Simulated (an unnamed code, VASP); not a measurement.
Li: VASP beside the unnamed code

```
Li
1.0
     0.00000    2.20200    2.20200
     2.20200    0.00000    2.20200
     2.20200    2.20200    0.00000
Li
1
Direct
  0.00000 0.00000 0.00000
```

Alike in both runs: task electric field gradients; functional PBEsol; k mesh 16 × 16 × 16; occupations fermi-dirac, width 0.05 eV; no spin polarisation.

|  | VASP | unnamed code |
| --- | --- | --- |
| version | VASP 6.6.1 | unnamed code |
| potentials or method | VASP PAW PBE potentials, release 64 (Li_sv) | PAW with the unnamed code's default frozen-core files, scalar-relativistic |
| plane-wave cutoff (eV) | 520 | 420 |
| valence electrons in the cell | 3 | 3 |

```csv
,VASP,unnamed code,unnamed code less VASP
Vzz of the field gradient on the site that differs most (V/Å²),0.0,0.0,0.00
```

How long it took:

|  | VASP | unnamed code |
| --- | --- | --- |
| wall time | not given | 1.8 s |
| run on | 1 core | 1 thread |
| processor | Intel Xeon 6975P-C | Arm Neoverse V2 |
| launch command | `mpirun -np 1 vasp_std > vasp.out` | `dft run input.yaml --threads 1 --pin off --max-ram 2048MiB --backend cpu --events-out ev --progress --plain --runs-dir out` |

Each time is that of a single run on a host shared with other jobs, which can slow it. A time includes anything else that the run computed. The unnamed code was a development build.
